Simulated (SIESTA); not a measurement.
The system is MnRh.

```
Rh Mn
1.0
     3.04400    0.00000    0.00000
     0.00000    3.04400    0.00000
     0.00000    0.00000    3.04400
Rh Mn
1 1
Direct
  0.50000 0.50000 0.50000
  0.00000 0.00000 0.00000
```

* Program: SIESTA 5.4.2
* Task: single point
* Functional: PBEsol
* Potentials or basis: PseudoDojo 0.4 standard (PBEsol files)
* Basis: DZP (energy shift 0.003 Ry; two zetas on semicore shells)
* Grid cutoff: 800 Ry
* Energy shift: 0.003 Ry
* k mesh: 9 × 9 × 9
* Occupations: fermi-dirac, width 0.05 eV
* Spin: collinear spin, ferromagnetic start
* Starting moments: [0.6, 4.0] μB

On this cell: pressure -9.2 GPa; largest force zero by symmetry; net moment 4.09 μB per cell; site moments Rh +0.38; Mn +3.71 μB; band gap on the k mesh none (metal or under the smearing width).

The same run follows on a disturbed copy (atoms moved at random, drawn with an rms of 0.05 Å):

```
Rh Mn
1.0
     3.04400    0.00000    0.00000
     0.00000    3.04400    0.00000
     0.00000    0.00000    3.04400
Rh Mn
1 1
Direct
  0.51724 0.48906 0.51121
  0.99562 0.98438 0.01042
```

Question: What does the disturbed cell give?

Answer: The energy (extrapolated to zero smearing) moves by +7.2 meV/atom; pressure -9.0 GPa; largest force 0.414 eV/Å; net moment 4.09 μB per cell; site moments Rh +0.38; Mn +3.70 μB; band gap on the k mesh none (metal or under the smearing width).

Forces on the atoms (eV/Å):
```
Rh  -0.406 -0.082 -0.014
Mn   0.405  0.082  0.014
```

Stress tensor (GPa, compression positive):
```
-9.18  0.12  0.01
 0.12 -8.94 -0.01
 0.01 -0.01 -8.91
```

Caveats: short orbitals over semicore shells can move pressures by several GPa; the basis of atomic orbitals isn't converged, which shifts pressures, moduli and gaps.

Cost: two timed runs behind this (PBEsol single point; inputs of 2 atoms) needed 2 min of wall time each, on one thread of Arm Neoverse V2. Launch command: `siesta < MnRh.fdf > MnRh.out 2>&1`. The hosts were shared with other jobs, which can slow a run.
